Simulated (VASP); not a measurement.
# CeO (Fm-3m) in VASP: a series of runs

Runs on CeO. Level: PBE. Tasks: single point.

All numbers are computed with VASP 6.6.1; they aren't measurements. Logs are shortened: lines on timing, memory, paths and dates and some standing lists are left out, and cuts for length are marked.

## (1) The crystal as given

It takes space group Fm-3m (No. 225, cubic). The conventional cell has a = 4.966 Å, b = 4.966 Å, c = 4.966 Å, α = 90.00°, β = 90.00°, γ = 90.00°. Ce (site symmetry m-3m) has 6 O at 2.48 Å as nearest neighbours. O (site symmetry m-3m) has 6 Ce at 2.48 Å as nearest neighbours.

The cell comes from a database or a generator and needn't be the stable form of this composition.

## (2) Single point, PBE, collinear spin, ferromagnetic start

INCAR reads:

```
PREC = Accurate
ENCUT = 700
EDIFF = 1E-6
ISMEAR = 0
SIGMA = 0.05
LREAL = False
LASPH = True
NELM = 100
ALGO = Normal
ISIF = 2
LWAVE = False
LCHARG = False
ISPIN = 2
MAGMOM = 1 0
LORBIT = 11
LMAXMIX = 6
GGA = PE
ADDGRID = False
```

KPOINTS reads:

```
Automatic mesh
0
Gamma
  7 7 7
```

POSCAR reads:

```
CeO
1.0
    0.0000000000      2.4831414422      2.4831414422
    2.4831414422      0.0000000000      2.4831414422
    2.4831414422      2.4831414422      0.0000000000
Ce O
1 1
Direct
    0.0000000000      0.0000000000      0.0000000000
    0.5000000000      0.5000000000      0.5000000000
```

Potentials or basis: VASP PAW PBE potentials, release 64 (Ce, O_s).

On the command line:

```console
cat potpaw_PBE.64/Ce/POTCAR potpaw_PBE.64/O_s/POTCAR > POTCAR
mpirun -np 1 vasp_std > vasp.out
```

OUTCAR:

```text
PREC = Accurate
   ENCUT = 700
   EDIFF = 1E-6
   ISMEAR = 0
   LREAL = False
   LASPH = True
   NELM = 100
   ISIF = 2
   ISPIN = 2
   LORBIT = 11
   GGA = PE

 Found     20 irreducible k-points:

 Following reciprocal coordinates:
            Coordinates               Weight
  0.000000  0.000000  0.000000      1.000000
  0.142857  0.000000  0.000000      8.000000
  0.285714  0.000000  0.000000      8.000000
  0.428571  0.000000  0.000000      8.000000
  0.142857  0.142857  0.000000      6.000000
  0.285714  0.142857  0.000000     24.000000
   k-points           NKPTS =     20   k-points in BZ     NKDIM =     20   number of bands    NBANDS=     14
   number of dos      NEDOS =    301   number of ions     NIONS =      2
   total plane-waves  NPLWV =  27000
   dimension x,y,z NGX =    30 NGY =   30 NGZ =   30
   dimension x,y,z NGXF=    60 NGYF=   60 NGZF=   60
   ions per type =               1   1
   NGX,Y,Z   is equivalent  to a cutoff of  14.20, 14.20, 14.20 a.u.
   NGXF,Y,Z  is equivalent  to a cutoff of  28.40, 28.40, 28.40 a.u.
 SYSTEM =  unknown system
   PREC   = accura    normal or accurate (medium, high low for compatibility)
   ISTART =      0    job   : 0-new  1-cont  2-samecut
   ICHARG =      2    charge: 1-file 2-atom 10-const
   ISPIN  =      2    spin polarized calculation?
   LNONCOLLINEAR =      F non collinear calculations
   LSORBIT =      F    spin-orbit coupling
   LASPH  =      T    aspherical Exc in radial PAW
   ENCUT  =  700.0 eV  51.45 Ry    7.17 a.u.   7.58  7.58  7.58*2*pi/ulx,y,z
   NELM   =    100;   NELMIN=  2; NELMDL= -5     # of ELM steps
   EDIFF  = 0.1E-05   stopping-criterion for ELM
   LREAL  =      F    real-space projection
   EDIFFG = 0.1E-04   stopping-criterion for IOM
   NSW    =      0    number of steps for IOM
   IBRION =     -1    ionic relax: 0-MD 1-quasi-New 2-CG
   NFREE  =      0    steps in history (QN), initial steepest desc. (CG)
   ISIF   =      2    stress and relaxation
   ISYM   =      2    0-nonsym 1-usesym 2-fastsym
   POTIM  = 0.5000    time-step for ionic-motion
   TEBEG  =    0.0;   TEEND  =   0.0 temperature during run
   PSTRESS=    0.0 pullay stress
   NELECT =      18.0000    total number of electrons
   NUPDOWN=      -1.0000    fix difference up-down
   EMIN   =  10.00;   EMAX   =-10.00  energy-range for DOS
   EFERMI =   0.00;   METHOD = LEGACY
   ISMEAR =     0;   SIGMA  =   0.05  broadening in eV -4-tet -1-fermi 0-gaus
   EFERMI_NEDOS =   21; number of points for ismear=-14 and -15
   IALGO  =     38    algorithm
   IMIX   =      4    mixing-type and parameters
     AMIX     =   0.40;   BMIX     =  1.00
     AMIX_MAG =   1.60;   BMIX_MAG =  1.00
  volume/ion in A,a.u.               =      15.31       103.32
  Fermi-wavevector in a.u.,A,eV,Ry     =   1.371369  2.591511 25.587823  1.880652
  Thomas-Fermi vector in A             =   2.497072
   LORBIT       =     11    0 simple, 1 ext, 2 COOP (PROOUT), +10 PAW based schemes
   GGA     = PE    functional components
   LHFCALC =     F    Hartree Fock is set to
   AEXX    =    0.0000 exact exchange contribution
   IVDW    =     0    specifies the selected vdW correction
   LEPSILON=     F    determine dielectric tensor
   LRPA    =     F    only Hartree local field effects (RPA)
 spin polarized calculation
 Gauss-broadening in eV      SIGMA  =   0.05
  energy-cutoff  :      700.00
  volume of cell :       30.62
 maximum number of plane-waves:      1308
   NGX = 15   NGY = 15   NGZ = 15

 number of electron      18.0000003 magnetization      -0.0102960

 number of electron      18.0000002 magnetization       0.0176468

 Free energy of the ion-electron system (eV)
  ---------------------------------------------------
  ext. energy  EPLUGINS =         0.00000000
  ---------------------------------------------------
  free energy    TOTEN  =       -16.65773246 eV

  energy without entropy =      -16.65402579  energy(sigma->0) =      -16.65587912

 E-fermi :  10.3521     XC(G=0): -11.8598

 val. band max:       10.3346698669   @ k =  -0.2857   0.4286   0.1429
 cond. band min:      10.3644977197   @ k =  -0.4286   0.1429   0.0000
 fundamental gap:      0.0298278528
 Fermi energy:        10.3520989313

 spin component 1

 k-point     1 :       0.0000    0.0000    0.0000
  band No.  band energies     occupation
      1     -24.7004      1.00000
      2      -9.0920      1.00000
      3      -6.4720      1.00000
      4      -6.4720      1.00000
      5      -6.4720      1.00000
      6       5.5404      1.00000
      7       5.5404      1.00000
      8       5.5404      1.00000
      9      10.0761      1.00000
     10      11.1522      0.00000
     11      11.1522      0.00000
     12      11.1529      0.00000
     13      11.3118      0.00000
     14      11.3118      0.00000

 k-point     2 :       0.1429    0.0000    0.0000
  band No.  band energies     occupation
      1     -24.6285      1.00000
      2      -9.6110      1.00000
      3      -6.5025      1.00000
      4      -6.5025      1.00000
      5      -6.1720      1.00000
      6       5.0939      1.00000
      7       5.2367      1.00000
      8       5.2367      1.00000
      9       9.8563      1.00000
     10      10.8113      0.00000
     11      10.8113      0.00000
     12      11.0725      0.00000
     13      11.1561      0.00000
     14      11.2366      0.00000

 k-point     3 :       0.2857    0.0000    0.0000
  band No.  band energies     occupation
      1     -24.4604      1.00000
      2     -10.5314      1.00000
      3      -6.5691      1.00000
      4      -6.5691      1.00000
      5      -5.7468      1.00000
      6       4.2722      1.00000
      7       4.6398      1.00000
      8       4.6398      1.00000
      9       9.9044      1.00000
     10      10.6355      0.00000
     11      10.6355      0.00000
     12      10.9931      0.00000
     13      11.0410      0.00000
     14      11.0410      0.00000

 k-point     4 :       0.4286    0.0000    0.0000
  band No.  band energies     occupation
      1     -24.3185      1.00000
      2     -11.1559      1.00000
      3      -6.6207      1.00000
      4      -6.6207      1.00000
      5      -5.5220      1.00000
      6       3.7123      1.00000
      7       4.2236      1.00000
      8       4.2236      1.00000
      9      10.3017      0.92305
     10      10.5726      0.00000
     11      10.5726      0.00000
     12      10.9637      0.00000
     13      10.9637      0.00000
     14      10.9854      0.00000

 k-point     5 :       0.1429    0.1429    0.0000
  band No.  band energies     occupation
      1     -24.6052      1.00000
      2      -9.6473      1.00000
      3      -6.6381      1.00000
      4      -6.6381      1.00000
      5      -6.0461      1.00000
      6       4.5787      1.00000
      7       5.5615      1.00000
      8       5.5615      1.00000
      9       9.6056      1.00000
     10      10.8340      0.00000
     11      10.8340      0.00000
     12      11.0198      0.00000
     13      11.1024      0.00000
     14      11.1527      0.00000

 k-point     6 :       0.2857    0.1429    0.0000
  band No.  band energies     occupation
      1     -24.4703      1.00000
      2     -10.2348      1.00000
      3      -6.7684      1.00000
      4      -6.7268      1.00000
      5      -5.9605      1.00000
      6       4.2552      1.00000
      7       5.2139      1.00000
      8       5.3099      1.00000
      9       9.4269      1.00000
     10      10.6984      0.00000
     11      10.7136      0.00000
     12      10.9288      0.00000
     13      10.9771      0.00000
     14      11.0361      0.00000

 [... further k-points ...]

 spin component 2

 k-point     1 :       0.0000    0.0000    0.0000
  band No.  band energies     occupation
      1     -24.6928      1.00000
      2      -9.0927      1.00000
      3      -6.4656      1.00000
      4      -6.4656      1.00000
      5      -6.4656      1.00000
      6       5.5406      1.00000
      7       5.5406      1.00000
      8       5.5406      1.00000
      9      10.0903      1.00000
     10      11.1592      0.00000
     11      11.1592      0.00000
     12      11.1592      0.00000
     13      11.3155      0.00000
     14      11.3160      0.00000

 k-point     2 :       0.1429    0.0000    0.0000
  band No.  band energies     occupation
      1     -24.6209      1.00000
      2      -9.6106      1.00000
      3      -6.4961      1.00000
      4      -6.4961      1.00000
      5      -6.1668      1.00000
      6       5.0944      1.00000
      7       5.2368      1.00000
      8       5.2368      1.00000
      9       9.8681      1.00000
     10      10.8176      0.00000
     11      10.8176      0.00000
     12      11.0838      0.00000
     13      11.1630      0.00000
     14      11.2479      0.00000

 k-point     3 :       0.2857    0.0000    0.0000
  band No.  band energies     occupation
      1     -24.4526      1.00000
      2     -10.5302      1.00000
      3      -6.5627      1.00000
      4      -6.5627      1.00000
      5      -5.7428      1.00000
      6       4.2731      1.00000
      7       4.6398      1.00000
      8       4.6398      1.00000
      9       9.9156      1.00000
     10      10.6425      0.00000
     11      10.6425      0.00000
     12      11.0064      0.00000
     13      11.0527      0.00000
     14      11.0527      0.00000

 k-point     4 :       0.4286    0.0000    0.0000
  band No.  band energies     occupation
      1     -24.3106      1.00000
      2     -11.1544      1.00000
      3      -6.6143      1.00000
      4      -6.6143      1.00000
      5      -5.5185      1.00000
      6       3.7135      1.00000
      7       4.2236      1.00000
      8       4.2236      1.00000
      9      10.3144      0.85687
     10      10.5799      0.00000
     11      10.5799      0.00000
     12      10.9755      0.00000
     13      10.9755      0.00000
     14      10.9995      0.00000

 k-point     5 :       0.1429    0.1429    0.0000
  band No.  band energies     occupation
      1     -24.5975      1.00000
      2      -9.6470      1.00000
      3      -6.6318      1.00000
      4      -6.6318      1.00000
      5      -6.0408      1.00000
      6       4.5789      1.00000
      7       5.5617      1.00000
      8       5.5617      1.00000
      9       9.6151      1.00000
     10      10.8413      0.00000
     11      10.8413      0.00000
     12      11.0267      0.00000
     13      11.1143      0.00000
     14      11.1621      0.00000

 k-point     6 :       0.2857    0.1429    0.0000
  band No.  band energies     occupation
      1     -24.4625      1.00000
      2     -10.2338      1.00000
      3      -6.7621      1.00000
      4      -6.7206      1.00000
      5      -5.9561      1.00000
      6       4.2556      1.00000
      7       5.2142      1.00000
      8       5.3100      1.00000
      9       9.4351      1.00000
     10      10.7060      0.00000
     11      10.7209      0.00000
     12      10.9407      0.00000
     13      10.9852      0.00000
     14      11.0493      0.00000

 [... further k-points ...]

------------------------ aborting loop because EDIFF is reached ----------------------------------------

  FORCE on cell =-STRESS in cart. coord.  units (eV):
  Direction    XX          YY          ZZ          XY          YZ          ZX
  --------------------------------------------------------------------------------------
  -------------------------------------------------------------------------------------
  Total        0.3625474      0.3625474      0.3625474      0.0000000      0.0000000      0.0000000
  in kB       18.9688486     18.9688486     18.9688486      0.0000000      0.0000000      0.0000000
  external PRESSURE =      18.9688486 kB  Pullay stress =       0.0000000 kB

 VOLUME and BASIS-vectors are now :
 -----------------------------------------------------------------------------
  energy-cutoff  :      700.00
  volume of cell :       30.62
      direct lattice vectors                 reciprocal lattice vectors
     0.000000000  2.483141442  2.483141442    -0.201357841  0.201357841  0.201357841
     2.483141442  0.000000000  2.483141442     0.201357841 -0.201357841  0.201357841
     2.483141442  2.483141442  0.000000000     0.201357841  0.201357841 -0.201357841

 POSITION                                       TOTAL-FORCE (eV/Angst)
 -----------------------------------------------------------------------------------
      0.00000      0.00000      0.00000         0.000000     -0.000000      0.000000
      2.48314      2.48314      2.48314        -0.000000      0.000000     -0.000000
 -----------------------------------------------------------------------------------
    total drift:                                0.000000      0.000000      0.000000

  FREE ENERGIE OF THE ION-ELECTRON SYSTEM (eV)
  ---------------------------------------------------
  free  energy   TOTEN  =       -16.6577324554 eV

  energy  without entropy=      -16.6540257925  energy(sigma->0) =      -16.65587912

 total charge

# of ion       s       p       d       f       tot
--------------------------------------------------
    1        2.022   5.723   0.974   1.110   9.829
    2        1.785   4.125   0.000   0.000   5.910
--------------------------------------------------
tot          3.806   9.849   0.974   1.110  15.739

 magnetization (x)

# of ion       s       p       d       f       tot
--------------------------------------------------
    1       -0.000   0.000   0.000   0.015   0.015
    2        0.000  -0.001   0.000   0.000  -0.001
--------------------------------------------------
tot         -0.000  -0.001   0.000   0.015   0.014
```

Wall time 18 s (1 thread of Intel Xeon 6975P-C (Granite Rapids), shared host); peak memory 0.21 GiB.

These settings aren't checked as converged: the numbers below hold their error.

What came out:

```yaml
Free_energy: -16.6577 eV
Pressure: 1.9 GPa
Band_gap_on_the_k_mesh: none (metal or under the smearing width)
Net_moment: 0.02 μB per cell
Valence_electrons_inside_the_program's_atomic_spheres: Ce 9.83; O 5.91
```

Caveat: the magnetic or orbital state may not be the lowest; spin-orbit coupling is left out, which moves the levels of the heavy elements; without U or exact exchange the f levels are misplaced, which can close gaps and shift moments and volumes.

## (3) Single point, PBE, collinear spin, ferromagnetic start

Edit INCAR of step 2 so:

```diff
@@ -1,3 +1,3 @@
 PREC = Accurate
-ENCUT = 700
+ENCUT = 550
 EDIFF = 1E-6
```

KPOINTS reads:

```
Automatic mesh
0
Gamma
  8 8 8
```

POSCAR is that of step 2.

Potentials or basis: VASP PAW PBE potentials, release 64 (Ce, O_s).

On the command line:

```console
cat potpaw_PBE.64/Ce/POTCAR potpaw_PBE.64/O_s/POTCAR > POTCAR
mpirun -np 1 vasp_std > vasp.out
```

Run time: 18 s. Hardware: 1 thread of Intel Xeon 6975P-C (Granite Rapids), shared host; peak memory 0.19 GiB.

The run converged, but some of its settings lie outside the range that counts as converged, so its numbers aren't taken as properties of the crystal.

What came out:

```
Free energy                                           : -16.6470 eV
Pressure                                              : 2.0 GPa
Band gap on the k mesh                                : none (metal or under the smearing width)
Net moment                                            : 0.07 μB per cell
Site moments                                          : Ce +0.06; O -0.00 μB
Valence electrons inside the program's atomic spheres : Ce 9.83; O 5.91
```

Caveat: the magnetic or orbital state may not be the lowest; spin-orbit coupling is left out, which moves the levels of the heavy elements; without U or exact exchange the f levels are misplaced, which can close gaps and shift moments and volumes.

## (4) Single point, PBE, collinear spin, ferromagnetic start

INCAR reads:

```
SYSTEM = CeO
  PREC = Accurate
  ENCUT = 520
  EDIFF = 1E-6
  ISMEAR = -1
  SIGMA = 0.05
  LREAL = .FALSE.
  LASPH = .TRUE.
  NELM = 120
  ALGO = Fast
  ISIF = 2
  LWAVE = .FALSE.
  LCHARG = .FALSE.
  ISPIN = 2
  MAGMOM = 2.5 0
  LORBIT = 11
  LMAXMIX = 6
  GGA = PE
```

KPOINTS reads:

```
regular mesh
0
G
  9 9 9
  0 0 0
```

POSCAR is that of step 3.

Potentials or basis: VASP PAW PBE potentials, release 64 (Ce, O).

On the command line:

```console
cat potpaw_PBE.64/Ce/POTCAR potpaw_PBE.64/O/POTCAR > POTCAR
mpirun -np 1 vasp_std > vasp.out
```

It took 2.7 min on 1 thread of Intel Xeon Platinum 8259CL at 2.50GHz (Skylake/Cascade Lake), shared host; peak memory 0.21 GiB.

It converged, with:

- Free energy: -16.6613 eV
- Pressure: 1.6 GPa
- Band gap on the k mesh: none (metal or under the smearing width)
- Net moment: 0.00 μB per cell
- Valence electrons inside the program's atomic spheres: Ce 9.83; O 4.99

Levels at points of the mesh, in eV from the Fermi level:
Spin up:
| k point | band 7 | band 8 | band 9 | band 10 | band 11 | band 12 |
| --- | --- | --- | --- | --- | --- | --- |
| (0.00, 0.00, 0.00) | -4.77 | -4.77 | -0.22 | 0.85 | 0.99 | 0.99 |
Spin down:
```tsv
k point	band 7	band 8	band 9	band 10	band 11	band 12
(0.00, 0.00, 0.00)	-4.77	-4.77	-0.22	0.86	0.99	0.99
```

Caveat: the magnetic or orbital state may not be the lowest; spin-orbit coupling is left out, which moves the levels of the heavy elements; without U or exact exchange the f levels are misplaced, which can close gaps and shift moments and volumes.

## (5) Single point, PBE, collinear spin, ferromagnetic start

INCAR reads:

```
ADDGRID = False
ALGO = Normal
EDIFF = 1E-8
ENCUT = 900
GGA = PE
ISIF = 2
ISMEAR = 0
ISPIN = 2
LASPH = True
LCHARG = False
LMAXMIX = 6
LORBIT = 11
LREAL = False
LWAVE = False
MAGMOM = 1 0
NELM = 100
PREC = Accurate
SIGMA = 0.02
```

KPOINTS reads:

```
k-points
0
Gamma
  13 13 13
```

POSCAR is that of step 4.

Potentials or basis: VASP PAW PBE potentials, release 64 (Ce, O_s).

On the command line:

```console
cat potpaw_PBE.64/Ce/POTCAR potpaw_PBE.64/O_s/POTCAR > POTCAR
mpirun -np 1 vasp_std > vasp.out
```

Wall time 2.6 min (1 thread of AMD EPYC 9R45 (Zen 5), shared host); peak memory 0.34 GiB.

Results (log left out):

```
Free energy                                           : -16.6451 eV
Pressure                                              : 1.9 GPa
Band gap on the k mesh                                : none (metal or under the smearing width)
Net moment                                            : 0.08 μB per cell
Site moments                                          : Ce +0.07; O -0.00 μB
Valence electrons inside the program's atomic spheres : Ce 9.83; O 5.91
```

Levels at points of the mesh, in eV from the Fermi level:
Spin up:
| k point | band 7 | band 8 | band 9 | band 10 | band 11 | band 12 |
| --- | --- | --- | --- | --- | --- | --- |
| (0.00, 0.00, 0.00) | -4.79 | -4.79 | -0.26 | 0.82 | 0.82 | 0.82 |
Spin down:
```
           k point  band 6  band 7  band 8  band 9  band 10  band 11  band 12  band 13
(0.00, 0.00, 0.00)   -4.79   -4.79   -4.79   -0.21     0.85     0.85     0.85     0.99
```

Caveat: the magnetic or orbital state may not be the lowest; spin-orbit coupling is left out, which moves the levels of the heavy elements; without U or exact exchange the f levels are misplaced, which can close gaps and shift moments and volumes.

(Part 1 of 2 ends here.)
